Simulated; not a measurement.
Sr2BN2Br (R-3m) from a database structure, relaxed with r2SCAN: it is trigonal, R-3m (No. 166); conventional cell a = 4.121 Å, c = 26.591 Å, 21.73 Å³ an atom. Around Sr lie 3 N at 2.52 Å and 3 Br at 3.29 Å; around B lie 2 N at 1.34 Å; around Br lie 6 Sr at 3.29 Å; around N lie 1 B at 1.34 Å and 3 Sr at 2.52 Å. The primitive cell holds 6 atoms in 130.38 Å³. (Simulation; spin polarisation is off.)

Computed values: PBE gives a gap of 2.46 eV and PBE0 (25 % exact exchange) 4.24 eV; one over PBE's mean ε∞ is 0.280. HSE06 (4×4×4) gives a least gap of 3.54 eV and a least direct gap of 4.02 eV.

**What is the density?** The cell holds 2 Sr, 1 B, 1 Br, 2 N: M = 2×87.620 + 1×10.810 + 1×79.904 + 2×14.007 = 293.97 u in V = 130.38 Å³. ρ = 1.66054 × M/V = 1.66054 × 293.97/130.38 = 3.744 g/cm³, for the static r2SCAN lattice.

**Taking the gap as linear in the share of unscreened exchange, estimate the gap of the hybrid whose share is 1/ε∞.** The slope is (4.24 − 2.46)/0.25 = 7.12 eV per unit share, so E_g ≈ 2.46 + 7.12 × 0.280 = 4.45 eV. The run with that share gives 4.46 eV (4×4×4 mesh), +0.01 eV from the straight line.

**At what wavelength does absorption set in by HSE06, excitons left aside?** λ = 1239.84 eV nm/E: 350 nm for the least gap, where it needs phonons and is weak, and 308 nm for direct transitions. That lies in the ultraviolet, so by this gap the crystal is transparent to visible light.

Spin-orbit coupling is left out.

Run times: 8 timed runs behind this (inputs of 6 atoms) took 4.7 s to 1.8 min of wall time each (median 52 s), on 4 threads of Arm Neoverse V1. For example: PBE band structure, 5.9 s; PBE relaxation, 9.5 s; r2SCAN relaxation, 26 s; HSE06 single point, 78 s; PBE0 single point, 83 s. The times give a sense of scale, and aren't a controlled comparison. The hosts were shared, and the program was a development build.
